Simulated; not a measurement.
A (001) slab of Ge (P6_3/mmc (No. 194)), 10 planes, outer planes Ge (top) and Ge (bottom), with 10 atoms (Ge10) in a surface cell of A = 13.835 Å², as cut from the bulk:

```yaml
crystal:
  lattice:
    - [3.99697, 0.00000, 0.00000]
    - [-1.99848, 3.46148, 0.00000]
    - [0.00000, 0.00000, 29.02271]
  atoms:
    - { symbol: Ge, position: [0.66667, 0.33333, 0.25842] }
    - { symbol: Ge, position: [0.33333, 0.66667, 0.28702] }
    - { symbol: Ge, position: [0.33333, 0.66667, 0.37206] }
    - { symbol: Ge, position: [0.66667, 0.33333, 0.40066] }
    - { symbol: Ge, position: [0.66667, 0.33333, 0.48570] }
    - { symbol: Ge, position: [0.33333, 0.66667, 0.51430] }
    - { symbol: Ge, position: [0.33333, 0.66667, 0.59934] }
    - { symbol: Ge, position: [0.66667, 0.33333, 0.62794] }
    - { symbol: Ge, position: [0.66667, 0.33333, 0.71298] }
    - { symbol: Ge, position: [0.33333, 0.66667, 0.74158] }
```

All numbers below come from DFT PBEsol, scalar-relativistic, plane waves, PAW. Settings: cutoff 420 eV, Γ-centred mesh 9×9×1 on the computed 10-atom cell, Gaussian smearing of 0.10 eV; no spin polarisation.

Against the same 10 atoms in the bulk, the slab as cut lies 2.186 eV higher and the relaxed slab 2.178 eV higher.

Problem. Work out the surface energy before and after relaxation.

Solution. The slab has two faces, so γ = (E_slab − N·E_bulk)/(2A), the mean of both. As cut: 2.186/(2 × 13.835) = 0.0790 eV/Å², and 1 eV/Å² = 16.02 J/m², so γ = 1.27 J/m². Relaxed: 2.178/(2 × 13.835) = 0.0787 eV/Å² = 1.26 J/m². Relaxation recovers 0.4 % of the cost of cutting.

Problem. What is the ideal work of this cut, per area?

Solution. Griffith's ideal work is 2γ: 2.53 J/m² if the new faces stay rigid, 2.52 J/m² if they relax. Other cuts parallel to this plane can cost less. One thickness was run, 10 planes, so γ can still shift with it.

The reference crystal is a form of Ge, which isn't its usual structure.

Wall times, where recorded: PBEsol single point (2 runs, 4 to 10 atoms), 7.3 to 53 s each on one thread of Intel Xeon Platinum 8175M (Skylake/Cascade Lake); PBEsol cell relaxation (4 atoms), 32 s on 2 threads of Intel Xeon Platinum 8259CL (Skylake/Cascade Lake); PBEsol relaxation (10 atoms), 1.9 min on one thread of Intel Xeon Platinum 8175M (Skylake/Cascade Lake). Launch command of the longest: `dft run input.yaml --threads 1 --pin off --max-ram 2560MiB --backend cpu --events-out ev --progress --plain --runs-dir out`. Each time covers all that its run computed. The hosts were shared, and the program was a development build.
